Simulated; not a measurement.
**Energy landscape near a HBr structure**

Theory: DFT PBEsol, scalar-relativistic, plane waves, PAW.

Cutoff 420 eV; k points 10×10×10 on the computed 2-atom cell (Γ-centred); Gaussian smearing, width 0.02 eV; no spin polarisation.

Reference cell:

```
H Br
1.0
     3.35378    0.00000    0.00000
     1.67689    4.03881    0.00000
     1.67689    0.00000    4.25440
H Br
1 1
Direct
  0.98347 0.00126 0.00347
  0.49296 0.99728 0.01125
```

Each variant moves atoms of this cell by the vectors given, if any (Å), and then applies a symmetric strain (tensor components, Cartesian axes). The reference cell isn't relaxed at this level. Energies are per atom at zero smearing, counted from the lowest variant. Pressure is positive in compression.

1. strain (xx yy zz yz xz xy, %) 1.89 3.20 3.58 -0.41 0.68 -0.46; moves: H1 (0.123, -0.218, -0.004); Br2 (-0.123, 0.218, 0.004)
2. no strain; moves: H1 (0.090, 0.000, 0.000)
3. strain (xx yy zz yz xz xy, %) -5.05 -4.40 -0.23 0.97 1.39 -1.43; moves: H1 (-0.009, -0.067, 0.073); Br2 (0.009, 0.067, -0.073)
4. no strain; moves: H1 (0.000, 0.000, 0.375)

```
variant  ΔE (meV/atom) P (GPa) largest force (eV/Å) gap on mesh (eV) space group
      1            0.0    -0.77                  1.01              3.29           P1
      2          133.0    -0.15                  0.74              1.67           P1
      3          155.9     3.64                  0.67              2.31           P1
      4           77.0    -0.89                  0.59              2.24           P1
```

Each cell of HBr holds chains, and where no dispersion correction was added their binding is poorly described.

Time and hardware: 4 timed runs behind this (PBEsol single point; inputs of 2 atoms) took 45 to 64 s of wall time each, on one thread (processor not recorded). Launch command: `dft run input.yaml --threads 1 --pin off --max-ram 1331MiB --backend cpu --events-out ev --progress --plain --runs-dir out`. The program was a development build.
